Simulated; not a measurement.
How far is PAW off for Te?

```yaml
crystal:
  lattice:
    - [3.82029, -2.14820, 0.00000]
    - [3.82029, 2.14820, 0.00000]
    - [-0.09429, 0.00000, 5.97609]
  atoms:
    - { symbol: Te, position: [0.69055, 0.69055, 0.66119] }
    - { symbol: Te, position: [0.30945, 0.30945, 0.33881] }
    - { symbol: Te, position: [0.00000, 0.00000, 0.00000] }
```

Atoms are numbered in the order listed.

The cell is the one relaxed in the Materials Project (mp-570459), not relaxed further here; entries there can be hypothetical.

Spin–orbit coupling is left out, though it moves levels of the heavy atoms by tenths of an eV or more.

Levels of theory: DFT, r2SCAN, PAW with the program's default frozen-core files, scalar-relativistic; DFT, r2SCAN, all-electron PAW with datasets made for the crystal, scalar-relativistic; DFT, r2SCAN, all-electron LAPW, scalar-relativistic.

For PAW: a Γ-centred 10×10×6 k mesh, Fermi–Dirac smearing of 0.08 eV, cutoff 500 eV, no spin polarisation; the PAW files were made with PBE, and the program remakes their frozen cores for this functional. The crystal-made all-electron datasets (AE datasets) take a cutoff of 240 eV at this cell. LAPW targets a basis error of 1 meV/atom. The runs share mesh, smearing and spin set-up. Plane-wave (PAW) pressures include the program's estimate of the Pulay term.

Stress and pressure are positive in compression.

No spin–orbit coupling: at heavy atoms the gradients can be off by tens of per cent for that reason.

In a metal, gradients converge slowly with the k mesh: the values move by tens of per cent from one mesh to another, at times in sign, so only the comparison on one mesh counts.

Levels count from the Fermi level.

| quantity | PAW | AE datasets | LAPW |
| --- | --- | --- | --- |
| pressure (GPa) | 0.05 | 0.05 | 0.05 |
| stress xx (GPa) | 0.00 | 0.00 | 0.01 |
| stress yy (GPa) | 0.29 | 0.28 | 0.28 |
| stress zz (GPa) | -0.13 | -0.13 | -0.13 |
| stress xz (GPa) | -0.20 | -0.20 | -0.20 |
| force on Te1, z (eV/Å) | 0.017 | 0.014 | 0.014 |
| highest filled level at Γ (eV) | -1.596 | -1.599 | -1.599 |
| lowest empty level at Γ (eV) | 0.986 | 0.987 | 0.986 |
| highest filled level at A (eV) | -0.028 | -0.025 | -0.026 |
| lowest empty level at A (eV) | 0.302 | 0.304 | 0.304 |
| highest filled level at D (eV) | -0.270 | -0.271 | -0.271 |
| lowest empty level at D (eV) | 0.195 | 0.192 | 0.193 |
| field gradient Vzz at Te1 (10²¹ V/m²) | ? | ? | – |
| field gradient Vzz at Te3 (10²¹ V/m²) | 49.26 | ? | – |

(1) Give the missing entry: row "field gradient Vzz at Te1 (10²¹ V/m²)", column "PAW".

(2) Fill in "AE datasets" for the row "field gradient Vzz at Te1 (10²¹ V/m²)".

(3) Fill in "AE datasets" for the row "field gradient Vzz at Te3 (10²¹ V/m²)".

Answers

(1) -26.79.

(2) -27.47.

(3) 50.45.

Time and hardware: 3 timed runs behind this (inputs of 3 atoms) took 67 to 93 s of wall time each, on one thread (processor not recorded). The program was a development build.
